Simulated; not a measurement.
HfN: the change of energy above lowest point and pressure with volume scale

All results are calculated. Free energy against uniform scaling of the volume at fixed shape and fractions; periodic cell, basis, potentials, k mesh and filling as listed.

The cell before it is scaled or strained (space group F-43m, No. 216):
```
CELL_PARAMETERS angstrom
0.00000 2.45480 2.45480
2.45480 0.00000 2.45480
2.45480 2.45480 0.00000
ATOMIC_POSITIONS crystal
Hf 0.00000 0.00000 0.00000
N 0.75000 0.75000 0.75000
```

Settings of every row: functional PBE; dispersion none; potentials PAW; wave cutoff 510 eV; density cutoff 2040 eV; k mesh 8x8x8; k shift 0x0x0; occupations fermi dirac; smearing width 0.05 eV; spin none.

Limits: coarse k mesh, up to 40 meV an atom off; odd electron count without spin; no spin-orbit coupling, which can matter with elements this heavy; the cell comes from a prototype or a list of computed structures and needn't be the stable phase.

| row | volume scale | V (Å³/atom) | energy above lowest point (meV/atom) | pressure (GPa) |
| --- | --- | --- | --- | --- |
| 1 | 0.9 | 13.313 | 111.3 | 25.76 |
| 2 | 0.925 | 13.683 | 60.8 | 18.19 |
| 3 | 0.95 | 14.053 | 26.7 | 11.52 |
| 4 | 0.975 | 14.423 | 7 | 5.66 |
| 5 | 1 | 14.793 | 0 | 0.52 |
| 6 | 1.025 | 15.163 | 4.1 | -3.97 |
| 7 | 1.05 | 15.532 | ? | ? |
| 8 | 1.075 | 15.902 | 40.2 | -11.37 |
| 9 | 1.1 | 16.272 | 70.1 | -14.45 |

Question: what energy above lowest point and pressure should row 7 give?

Worked fit of energy above lowest point. Take u = (V_r/V)^(2/3) − 1 with V_r = 14.608 Å³ an atom, which is twice the finite (Eulerian) strain; such expansions in the strain, on which the Birch-Murnaghan equation of state is built, carry the rest volume and the bulk modulus. The shown rows have u = 0.06384, 0.04457, 0.02616, 0.00853, -0.00835, -0.02455, -0.05501, -0.06939. Least squares give energy above lowest point = 2.04 + 412.3 × u + 20221 × u² + 2074 × u³ meV/atom; a parabola predicts inner rows, each left out in turn, worse (root mean square 0.15 against 0.034 meV/atom). All shown rows lie on it to the printed digit. Its lowest point lies at u = -0.0102, or V = 14.83 Å³ an atom, and the curvature there gives the bulk modulus at fixed shape and fractions, B = (4/9)(1 + u)² E″(u)/V = 190 GPa. The withheld row has u = -0.04006, so the fit gives 2.04 + 412.3 × (-0.04006) + 20221 × (-0.04006)² + 2074 × (-0.04006)³ = 17.8 meV/atom.

The calculation gave 17.9 meV/atom. The fit lies 0.1 meV/atom (0.09 % of the column's range) below it, one unit of the last digit.

Worked fit of pressure. Take u = (V_r/V)^(2/3) − 1 with V_r = 14.608 Å³ an atom, which is twice the finite (Eulerian) strain; such expansions in the strain, on which the Birch-Murnaghan equation of state is built, carry the rest volume and the bulk modulus. The shown rows have u = 0.06384, 0.04457, 0.02616, 0.00853, -0.00835, -0.02455, -0.05501, -0.06939. Least squares give pressure = 3.018 + 303.81 × u + 789.8 × u² + 527 × u³ GPa; a parabola predicts inner rows, each left out in turn, worse (root mean square 0.041 against 0.021 GPa). The rows lie off it by -0.01, 0.02, 0.00, -0.01, -0.02, 0.00, 0.02, -0.01. The pressure vanishes at u = -0.0102, or V = 14.83 Å³ an atom, and there the bulk modulus at fixed shape and fractions is B = −V dP/dV = (2/3)(1 + u) dP/du = 190 GPa. The withheld row has u = -0.04006, so the fit gives 3.018 + 303.81 × (-0.04006) + 789.8 × (-0.04006)² + 527 × (-0.04006)³ = -7.92 GPa.

The calculation gave -7.9 GPa. The fit lies 0.02 GPa (0.05 % of the column's range) below it; its largest miss of a shown row is 0.02 GPa.

Run times: 9 timed runs behind this (inputs of 2 atoms) took 1.1 to 1.4 s of wall time each (median 1.2 s), on one thread (processor not recorded). The program was a development build.
